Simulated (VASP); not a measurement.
## CuO: equation of state with PBE

CuO:

```
Cu O
1.0
     4.16094    0.00000    0.00000
     0.00000    4.16094    0.00000
     0.00000    0.00000    3.88764
Cu O
3 3
Cartesian
  2.0805 0.0000 1.9438
  0.0000 2.0805 1.9438
  0.0000 0.0000 0.0000
  0.0000 0.0000 1.9438
  2.0805 0.0000 0.0000
  0.0000 2.0805 0.0000
```

Measurements of this composition are mostly on another form, of space group No. 15.

```yaml
Program: VASP 6.6.1
Task: equation of state
Functional: PBE
Potentials_or_basis: VASP PAW PBE potentials, release 64 (Cu, O)
Cutoff: 520 eV
k_mesh: 7 × 7 × 7
Occupations: fermi-dirac, width 0.05 eV
Spin: no spin polarisation
```

* Equilibrium volume: 11.41 Å³/atom
* Bulk modulus at fixed shape and positions: 140 GPa
* Pressure derivative of the bulk modulus: 4.7

Energy against volume, from the lowest point:
| volume (Å³/atom) | energy (meV/atom) |
| --- | --- |
| 10.545 | 33.68 |
| 10.769 | 17.81 |
| 10.994 | 7.28 |
| 11.218 | 1.51 |
| 11.442 | 0.00 |
| 11.667 | 2.31 |
| 11.891 | 8.01 |

All runs of the series together: 13 min on 1 thread of Intel(R) Xeon(R) Platinum 8375C CPU @ 2.90GHz (Ice Lake), with other jobs on the host.

Caveat: the cell was scaled at fixed shape and fractional positions, which overstates the stiffness of a crystal with free parameters, most of all of layers and chains; the run has no spin polarisation.
